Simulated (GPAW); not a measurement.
VS2:

```
CELL_PARAMETERS angstrom
3.26967 0.00000 0.00000
-1.63483 2.83161 0.00000
0.00000 0.00000 5.93307
ATOMIC_POSITIONS crystal
V 0.00000 0.00000 0.00000
S 0.33333 0.66667 0.23938
S 0.66667 0.33333 0.76062
```

The cell is a database's computed one.

```yaml
Program: GPAW 26.7.0
Task: relaxation of cell and atoms
Functional: BLYP
Potentials_or_basis: PAW data sets generated in the run's folder for this functional
Cutoff: 600 eV
Basis: pw
k_mesh: 7 × 7 × 4
Occupations: fermi-dirac, width 0.05 eV
Spin: collinear spin, ferromagnetic start
Starting_moments: "[2.0, 0.0, 0.0] μB"
```

At the start: pressure 4.5 GPa; volume 18.31 Å³/atom.

Problem. How do energy, volume and symmetry change on relaxing?

Solution. Over 19 steps the energy falls by 34.9 meV/atom and the volume is 26.42 Å³/atom (+44.3 %); space group P-3m1 (No. 164, to 0.05 Å); moment 0.73 μB per cell.

The path:
| step | energy change (eV) | largest force (eV/Å) | pressure (GPa) | volume (Å³) |
| --- | --- | --- | --- | --- |
| 1 | 0.0000 | 0.4011 | 4.54 | 54.93 |
| 2 | -0.0146 | 0.2170 | 3.35 | 55.34 |
| 3 | -0.0300 | 0.1646 | 0.83 | 56.36 |
| 4 | -0.0316 | 0.1906 | 0.58 | 56.56 |
| 5 | -0.0415 | 0.2565 | -0.57 | 58.04 |
| 6 | -0.0489 | 0.2072 | -0.92 | 59.36 |
| 7 | -0.0545 | 0.0757 | -0.63 | 60.60 |
| 8 | -0.0564 | 0.0113 | -0.27 | 61.19 |
| 9 | -0.0577 | 0.0614 | -0.05 | 61.64 |
| 10 | -0.0607 | 0.1205 | 0.18 | 62.40 |
| 11 | -0.0668 | 0.1890 | 0.40 | 63.67 |
| 12 | -0.0834 | 0.2542 | 0.87 | 66.04 |
| 13 | -0.0929 | 0.1324 | 1.08 | 68.15 |
| 14 | -0.0957 | 0.0487 | 0.47 | 68.65 |
| 15 | -0.0980 | 0.0194 | 0.02 | 70.19 |
| 16 | -0.1000 | 0.0297 | -0.11 | 72.33 |
| 17 | -0.1034 | 0.0346 | 0.09 | 77.40 |
| 18 | -0.1040 | 0.0200 | 0.08 | 78.23 |
| 19 | -0.1046 | 0.0068 | 0.05 | 79.25 |

Final structure:
```xyz
3
Lattice="3.2983 0.0000 0.0000 -1.6492 2.8564 0.0000 0.0000 0.0000 8.4118" Properties=species:S:1:pos:R:3 pbc="T T T"
V     0.0000    0.0000    0.0000
S     0.0000    1.9043    1.4501
S     1.6492    0.9521    6.9616
```

Caveat: each step starts from the last one's moments, so a moment once lost doesn't come back; the real-space grid changes only in steps as the cell moves; the volume moved by over 15 % at a fixed basis, so the end points are rough; this functional lacks dispersion, which binds the layers, so the pressure and a relaxed spacing across them are unreliable, and here the layers came unbound.

Run time: the BLYP cell relaxation behind this (3 atoms in its input) took 15 min (wall time) on one thread of Arm Neoverse V2. The host was shared, so the time is rough.
